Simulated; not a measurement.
**TiSe under changes of volume**

One of the cells (17.058 Å³/atom); the others are scaled copies at fixed shape and fractional positions:

```
Se Ti
1.0
     3.55900    0.00000    0.00000
    -1.77950    3.08218    0.00000
     0.00000    0.00000    6.22000
Se Ti
2 2
Direct
  0.66667 0.33333 0.75000
  0.33333 0.66667 0.25000
  0.00000 0.00000 0.50000
  0.00000 0.00000 0.00000
```

- Program: an electronic-structure code
- Functional: r2SCAN
- Potentials or basis: all-electron LAPW, scalar-relativistic
- Cutoff: 246 eV (chosen from the basis error)
- Basis error allowed: 0.002 eV/atom
- k mesh: 9 × 9 × 5
- Occupations: fermi-dirac, width 0.05 eV
- Spin: no spin polarisation

| volume (Å³/atom) | energy over the lowest point (meV/atom) | pressure (GPa) |
| --- | --- | --- |
| 16.034 | 56.95 | 13.1 |
| 16.375 | 32.92 | 9.7 |
| 16.716 | 15.89 | 6.5 |
| 17.058 | ? | ? |
| 17.399 | 0.00 | 1.2 |
| 17.740 | 0.02 | -1.0 |
| 18.081 | 4.63 | -3.1 |

Question: What does the run at 17.058 Å³/atom give?

Answer: Energy over the lowest point 5.11 meV/atom; pressure 3.7 GPa.

Worked out: A Birch-Murnaghan fit of order 3 (a polynomial in V^(-2/3)) to the other rows has its minimum at 17.57 Å³/atom with B0 = V·E''(V) = 117 GPa and B' = 4.3 at fixed shape and positions, which overstates the stiffness. It gives 5.09 meV/atom at 17.058 Å³/atom, against the run's 5.11, and -dE/dV = 3.7 GPa, against 3.7.

Energies are extrapolated to zero smearing.

Cost: 7 timed runs behind this (r2SCAN single point; inputs of 4 atoms) took 14 to 15 s of wall time each (median 15 s), on 2 threads of Arm Neoverse V2. Launch command: `dft run input.yaml --threads 2 --pin off --max-ram 8192MiB --backend cpu --events-out ev --progress --plain --runs-dir out`. The hosts were shared, so the times are rough. The program was a development build.
